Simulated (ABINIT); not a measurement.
Set up this calculation in ABINIT 10.8.3 (patched build), as the native input.

```
Task                : equation of state
Functional          : PBEsol
Potentials or basis : JTH PAW PBE v2.0
Cutoff              : 463 eV
k mesh              : 11 × 11 × 11
Occupations         : fermi-dirac, width 0.05 eV
Spin                : no spin polarisation
Fine-grid cutoff    : 925.187 eV
```

The system is Ag.

```xyz
1
Lattice="-1.6557 1.6557 1.6557 1.6557 -1.6557 1.6557 1.6557 1.6557 -1.6557" Properties=species:S:1:pos:R:3 pbc="T T T"
Ag    0.0000    0.0000    0.0000
```

This isn't the form of Ag at room conditions, which is fcc.

One way to write it, as run:

run.abi

```
# Datasets: one volume each
ndtset 7
getwfk -1
scalecart1 3*0.9795861087
scalecart2 3*0.9864848297
scalecart3 3*0.9932883884
scalecart4 3*1.0000000000
scalecart5 3*1.0066227096
scalecart6 3*1.0131594038
scalecart7 3*1.0196128224

# Pseudopotentials
pp_dirpath "./"
pseudos "Ag.GGA_PBE-JTH.xml"

# Structure
acell 5.4191238562 5.4191238562 5.4191238562
rprim
    -0.5773502692     0.5773502692     0.5773502692
     0.5773502692    -0.5773502692     0.5773502692
     0.5773502692     0.5773502692    -0.5773502692
ntypat 1
znucl 47
natom 1
typat 1
xred
     0.0000000000     0.0000000000     0.0000000000

# Plane-wave basis
ecut 462.593566 eV
pawecutdg 34.0
pawxcdev 0

# k points
kptopt 1
ngkpt 11 11 11
nshiftk 1
shiftk 0.0 0.0 0.0

# Exchange and correlation
ixc -116133

# Bands and occupations
nband 10
occopt 3
tsmear 0.00183747

# SCF cycle
nstep 100
tolvrs 1.0e-9

# Output
iomode 3
prtwf 1
prtden 0
prteig 0
prtebands 0
```

Potentials or basis: JTH PAW PBE v2.0.

The run is started by

```sh
$ abinit run.abi > log 2>&1
```

It gave:

The equilibrium volume is 16.82 Å³/atom (rough: see the caveat) and the bulk modulus is 115 GPa (rough).

Caveat: pressures at fixed basis lie under the slope of the energies; the minimum lies near or beyond the end of the volumes run; the PAW data sets were made with another functional, which shifts forces and pressure a little.

It took 29 s on 1 thread of Intel(R) Xeon(R) 6975P-C (Granite Rapids) (shared host), peak memory 0.12 GiB.
